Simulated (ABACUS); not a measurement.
The system is CsBr.

```
Cs Br
1.0
     4.32562    0.00000    0.00000
     0.00000    4.32562    0.00000
     0.00000    0.00000    4.32562
Cs Br
1 1
Direct
  0.00000 0.00000 0.00000
  0.50000 0.50000 0.50000
```

The cell comes from a database or a generator and needn't be the stable form of this composition.

| Quantity | Value |
| --- | --- |
| Program | ABACUS 3.10.1 |
| Task | relaxation of cell and atoms |
| Functional | rPW86PBE |
| Potentials or basis | SG15 ONCV 1.2 PBE |
| Cutoff | 816 eV |
| Density cutoff | 3265 eV |
| Basis | plane waves |
| k mesh | 5 × 5 × 5 |
| Occupations | fermi-dirac, width 0.05 eV |
| Spin | no spin polarisation |

At the start: pressure 0.8 GPa; volume 40.47 Å³/atom.

Problem. How do energy, volume and symmetry change on relaxing?

Solution. Over 3 steps the energy falls by 5.1 meV/atom and the volume is 42.61 Å³/atom (+5.3 %); space group Pm-3m (No. 221, to 0.05 Å).

The path:
```
step  energy change (eV)  largest force (eV/Å)  pressure (GPa)  volume (Å³)
   1              0.0000                0.0000            0.80        80.94
   2             -0.0084                0.0000            0.30        83.41
   3             -0.0101                0.0000            0.00        85.22
```

Final structure:
```
Cs Br
1.0
     4.40055    0.00000    0.00000
     0.00000    4.40055    0.00000
     0.00000    0.00000    4.40055
Cs Br
1 1
Direct
  0.00000 0.00000 0.00000
  0.50000 0.50000 0.50000
```

Caveat: the potentials were made for another functional, which shifts forces and pressure.

Timing: the rPW86PBE cell relaxation behind this (2 atoms in its input) took 6.3 s of wall time on 4 MPI ranks of AMD EPYC 9R14 (Zen 4). Launch command: `OMP_NUM_THREADS=1 mpirun -np 4 abacus > log`. The host was shared with other jobs.
